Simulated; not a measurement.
InSe: the effect of functional

The system is InSe.

```
In Se
1.0
     5.94066   -2.09495    0.00000
     5.94066    2.09495    0.00000
    -1.75703    0.00000    4.86493
In Se
2 2
Direct
  0.88820 0.88820 0.04684
  0.11180 0.11180 0.95316
  0.66093 0.66093 0.66896
  0.33907 0.33907 0.33104
```

The cell comes from a database or a generator and needn't be the stable form of this composition.

The cell isn't the ideal one: volume scaled by 1.06.

Alike in all runs:

* Program: an electronic-structure code
* Task: single point
* Potentials or basis: all-electron LAPW, scalar-relativistic
* Cutoff: 228 eV (chosen from the basis error)
* Basis error allowed: 0.002 eV/atom
* k mesh: 7 × 7 × 6
* Occupations: fermi-dirac, width 0.05 eV
* Spin: no spin polarisation

Question: One run gave: gap on the mesh 1.39 eV; pressure -2.8 GPa; largest force 0.42 eV/Å. Which functional did it use?
A. r2SCAN
B. LDA
C. PBEsol

Answer: A.

```tsv
functional	gap on the mesh (eV)	pressure (GPa)	largest force (eV/Å)
LDA	0.90	-5.0	0.48
PBEsol	0.98	-3.6	0.34
r2SCAN	1.39	-2.8	0.42
```

Caveats: spin-orbit coupling is left out, which moves the levels of the heavy elements; an odd mesh through Γ misses points on the zone boundary, where band edges often lie.

Wall times with 4 atoms in the input: LDA single point, 59 s; PBEsol single point, 64 s; r2SCAN single point, 67 s. They ran on 2 threads of Arm Neoverse V1. Each time covers all that its run computed. The hosts were shared with other jobs. The program was a development build.
